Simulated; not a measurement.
An input for the program (GeAs):

Contents of input.yaml:

```yaml
crystal:
  lattice:
    - [-1.866595, 1.866595, 3.029037]
    - [1.866595, -1.866595, 3.029037]
    - [1.866595, 1.866595, -3.029037]
  atoms:
    - { symbol: As, position: [0.415946, 0.415946, 0.0] }
    - { symbol: Ge, position: [0.998054, 0.998054, 0.0] }
hamiltonian:
  xc: { exchange: b88, correlation: pbe }
  pseudopotentials: { kind: paw, core: large }
  dispersion: d4
kpoints:
  mp_grid: { grid: [10, 10, 10] }
scf:
  occupations: { method: fermi_dirac, width: 0.05 }
output:
  eigenvalues: true
dielectric:
  method: response
basis:
  ecutwfc: "300 eV"
```

Potentials or basis: built-in PAW large core.

Launch:

```sh
$ dft run input.yaml --threads 1 --pin off --max-ram 2560MiB --backend cpu --events-out ev --progress --plain --runs-dir out
```

Q: Does this run start?

A: The run stopped without a result. It printed:

Output:

```text
Error: inconsistent input (total_charge, dielectric): the neutral cell has an odd electron count (29.000), which no filling of whole bands holds here — the response to a homogeneous field is an insulator's; give the cell's own charge, if that leaves an even count, or lock an odd total moment (magnetization.spin_polarized: true, magnetization.spin_locking.lock_magnetization: hard, an odd magnetization.initial_magnetization), or remove dielectric
```

Time and hardware: the run behind this (2 atoms in its input) lasted 0.17 s of wall time on one thread of Arm Neoverse V1, with a peak memory of 0.078 GiB. The host was shared, so the time is rough. The program was a development build.
